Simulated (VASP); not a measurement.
Runs of VASP 6.6.1 on CuNi. Symmetry: R-3m, No. 166, trigonal system. The conventional cell has a = 2.513 Å, b = 2.513 Å, c = 12.409 Å, α = 90.00°, β = 90.00°, γ = 120.00°. Cu (site symmetry -3m) has 6 Cu at 2.51 Å and 6 Ni at 2.53 Å as nearest neighbours. Around Ni (site symmetry -3m) lie 6 Ni at 2.51 Å and 6 Cu at 2.53 Å. The cell comes from a database or a generator and needn't be the stable form of this composition.

| task | cell | k mesh | cutoff (eV) | gap on the mesh (eV) | pressure (GPa) |
| --- | --- | --- | --- | --- | --- |
| single point | R-3m, 11.31 Å³/atom | 21 × 21 × 21 | 520 | none | 0.6 |
| single point | R-3m, 11.12 Å³/atom | 21 × 21 × 21 | 520 | none | 3.6 |
| single point | R-3m, 11.52 Å³/atom | 21 × 21 × 21 | 520 | none | (a) |
| relaxation of cell and atoms | relaxed | 9 × 9 × 9 | 600 | none | 0.0 |
| single point | R-3m, 11.28 Å³/atom | 9 × 9 × 9 | 520 | none | 0.6 |

Alike in all rows: level PBE; potentials or basis VASP PAW PBE potentials, release 64 (Cu, Ni); no spin polarisation; smearing gaussian 0.1 eV.

Q: Estimate the missing entries.

A: (a) -2.4.

A gap of «none» marks a metal or a gap under the smearing width.

Wall times with 2 atoms in the input: PBE cell relaxation, 2.8 min; PBE single point (4 runs), 94 s to 18 min each. They ran on one MPI rank of various Intel Xeon processors. Launch command: `mpirun -np 1 vasp_std > vasp.out`. Each time covers all that its run computed. The hosts were shared, so the times are rough.
